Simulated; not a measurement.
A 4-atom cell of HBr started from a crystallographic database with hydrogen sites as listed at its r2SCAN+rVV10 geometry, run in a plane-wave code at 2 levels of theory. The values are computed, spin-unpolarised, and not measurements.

The DDH-PBE0 input:
```yaml
crystal:
  lattice:
    - [3.0562773598, -2.6130100663, 0.0]
    - [3.0562773598, 2.6130100663, 0.0]
    - [0.0, 0.0, 5.382779717]
  atoms:
    - { symbol: H, position: [0.940096432, 0.059903568, 0.1843387224] }
    - { symbol: H, position: [0.059903568, 0.940096432, 0.6843387224] }
    - { symbol: Br, position: [0.7427133868, 0.2572866132, -0.0053387224] }
    - { symbol: Br, position: [0.2572866132, 0.7427133868, 0.4946612776] }
  host: atoms
kpoints:
  mp_grid: { grid: [4, 4, 4] }
  band_path:
    path:
      - [0.0, 0.0, 0.0]
      - [0.5, 0.5, 0.0]
      - [0.5672587271, 0.4327412729, 0.0]
      - [0.4327412729, -0.4327412729, 0.0]
      - [0.0, 0.0, -0.5]
      - [0.4327412729, -0.4327412729, -0.5]
      - [0.5672587271, 0.4327412729, -0.5]
      - [0.5, 0.5, -0.5]
      - [0.5, 0.0, 0.0]
    npoints: 1
hamiltonian:
  xc:
    exchange: pbe
    correlation: pbe
    exx: { coeff: inverse_dielectric }
scf:
  occupations: { method: fixed }
  n_extra_bands: 5
output:
  forces: true
  stress: true
  eigenvalues: true
  write_density: true
  write_potential: true
  elf: true
  volumetric_format: npy
```

Main results, then, where recorded, the levels near the gap in eV from the Fermi energy (columns number the bands from 0), one row a point of the path (Γ, Y, F₀, Δ₀, Z, B₀, G₀, T, S):
```
Crystal: 4 atoms, lattice volume = 85.975 Å³
Symmetry: 4 space group operations
Space group: Cmc21 (ITA 36)
```
```
ε∞ on k-mesh 4×4×2 of a primitive cell: xx 2.4849, yy 3.0800, zz 3.2289; 3/Tr ε∞, of that cell with its empty space = 0.3411466397982116
Basis set: ecut = 420 eV, 1679 PW (Γ)
Bands: 13, of which v1, the nominal top of the filled ones, is band 8 counted from 1 (7 counted from 0)
k-points: 21 of 64 (time reversal used)
hybrid outer 1: dexx = +1.466e-2 eV, tail = 7.02e-5 eV
hybrid outer 2: dexx = +2.521e-6 eV, tail = 7.23e-8 eV, Δε = 1.11e-3 eV, ΔF = 4.14e-3 eV/Å
hybrid outer 3: dexx = +2.719e-9 eV, tail = 1.49e-9 eV, Δε = 5.32e-5 eV, ΔF = 8.10e-5 eV/Å
Free energy (F): -5604.008942 eV
Fermi energy:    -1.674793 eV
--- Forces (eV/Å), atoms counted from 1 ---
  atom   1  H       0.00000      0.21647    -0.21487
  atom   2  H       0.00000    -0.21647    -0.21487
  atom   3  Br      0.00000    -0.21429      0.21489
  atom   4  Br      0.00000      0.21429      0.21489
--- Stress (GPa, compression-positive) ---
        1.204422       0.000000       0.000000
        0.000000       0.339629       0.000000
        0.000000       0.000000       0.401842
  P = ⅓ Tr σ = 0.6486 GPa (6.486 kbar)
```
```tsv
band_5	band_6	band_7	band_8	band_9	band_10
-0.611	-0.385	0.000	7.405	8.698	9.295
-1.033	-0.876	-0.749	7.648	7.928	9.264
-1.136	-0.933	-0.718	7.886	8.179	9.443
-1.136	-0.933	-0.718	7.886	8.179	9.443
-1.125	-0.310	-0.310	9.888	9.888	10.843
-1.656	-1.291	-1.291	9.279	9.279	11.618
-1.656	-1.291	-1.291	9.279	9.279	11.618
-1.710	-1.411	-1.411	9.481	9.481	11.459
-1.543	-0.676	-0.524	9.672	10.097	11.518
```

The DDH-PBE0 gap is direct at Γ: 7.40 eV.

PBE0. Against the first input these blocks differ (the band path and keys that only write files left aside):
```yaml
hamiltonian:
  xc: pbe0
```
(crystal.host left out)

```
Basis set: ecut = 420 eV, 1679 PW (Γ)
Bands: 13, of which v1, the nominal top of the filled ones, is band 8 counted from 1 (7 counted from 0)
k-points: 21 of 64 (time reversal used)
hybrid outer 1: dexx = +6.046e-3 eV, tail = 2.03e-5 eV
hybrid outer 2: dexx = +4.572e-7 eV, tail = 1.22e-8 eV, Δε = 5.03e-4 eV, ΔF = 2.22e-3 eV/Å
Free energy (F): -5602.654535 eV
Fermi energy:    -1.197917 eV
--- Forces (eV/Å), atoms counted from 1 ---
  atom   1  H       0.00000      0.11639    -0.11559
  atom   2  H       0.00000    -0.11639    -0.11559
  atom   3  Br      0.00000    -0.12967      0.11557
  atom   4  Br      0.00000      0.12967      0.11557
--- Stress (GPa, compression-positive) ---
        1.309963       0.000000       0.000000
        0.000000       0.722836       0.000000
        0.000000       0.000000       0.760929
  P = ⅓ Tr σ = 0.9312 GPa (9.312 kbar)
```
```tsv
band_5	band_6	band_7	band_8	band_9	band_10
-0.593	-0.395	0.000	6.652	7.888	8.581
-1.026	-0.870	-0.728	6.876	7.167	8.557
-1.129	-0.927	-0.698	7.108	7.413	8.733
-1.129	-0.927	-0.698	7.108	7.413	8.733
-1.119	-0.301	-0.301	9.074	9.074	10.052
-1.613	-1.280	-1.280	8.458	8.458	10.874
-1.613	-1.280	-1.280	8.458	8.458	10.874
-1.665	-1.396	-1.396	8.654	8.654	10.715
-1.522	-0.663	-0.519	8.828	9.246	10.769
```

With PBE0 the gap is 6.65 eV and direct, at Γ. The mean pressure at these positions is +0.9 GPa, compression counted positive. (The program warns that its thresholds are loose for a hybrid's stress.)

Totals of different functionals can't be compared.

The runs are scalar-relativistic, without spin-orbit coupling.

The meshes of the hybrids are coarse, so their gaps aren't converged to the digits shown.

Cost: 6 timed runs behind this (inputs of 4 atoms) took 2.4 to 35 s of wall time each (median 19 s), on 2 threads of AMD EPYC 9R45 (Zen 5). For example: PBE band structure, 2.4 s; PBE0 single point, 26 s; r2SCAN+rVV10 relaxation, 34 s. Launch command: `dft run input.yaml --threads 2 --pin off --max-ram 2211MiB --backend cpu --events-out ev --progress --plain --runs-dir out`. This isn't a like-for-like benchmark. The machines were shared, and the program was a development build.
